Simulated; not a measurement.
YS under changes of volume

One of the cells (20.653 Å³/atom); the others are scaled copies at fixed shape and fractional positions:

```
Y S
1.0
     0.00000    2.74365    2.74365
     2.74365    0.00000    2.74365
     2.74365    2.74365    0.00000
Y S
1 1
Direct
  0.50000 0.50000 0.50000
  0.00000 0.00000 0.00000
```

| Property | Result |
| --- | --- |
| Program | unnamed code |
| Functional | PBEsol |
| Potentials or basis | all-electron LAPW, scalar-relativistic |
| Cutoff | 207 eV (chosen from the basis error) |
| Basis error allowed | 0.0005 eV/atom |
| k mesh | 8 × 8 × 8 |
| Occupations | fermi-dirac, width 0.05 eV |
| Spin | no spin polarisation |

| volume (Å³/atom) | energy over the lowest point (meV/atom) | pressure (GPa) |
| --- | --- | --- |
| 19.414 | ? | ? |
| 19.827 | 4.53 | 2.9 |
| 20.240 | 0.00 | 0.6 |
| 20.653 | 1.07 | -1.4 |
| 21.066 | 7.14 | -3.3 |
| 21.479 | 17.73 | -4.9 |
| 21.892 | 32.34 | -6.4 |

What does the run at 19.414 Å³/atom give?

Energy over the lowest point 15.29 meV/atom; pressure 5.5 GPa.

Worked out: A Birch-Murnaghan fit of order 3 (a polynomial in V^(-2/3)) to the other rows has its minimum at 20.36 Å³/atom with B0 = V·E''(V) = 103 GPa and B' = 4.4. It gives 15.30 meV/atom at 19.414 Å³/atom, against the run's 15.29, and -dE/dV = 5.5 GPa, against 5.5.

Energies are extrapolated to zero smearing.

Run times: 7 timed runs behind this (PBEsol single point; inputs of 2 atoms) took 6.7 to 9.2 s of wall time each (median 8 s), on one thread of AMD EPYC 7R43 (Zen 3). Launch command: `dft run input.yaml --threads 1 --pin off --max-ram 3072MiB --backend cpu --events-out ev --progress --plain --runs-dir out`. The hosts were shared, and the program was a development build.
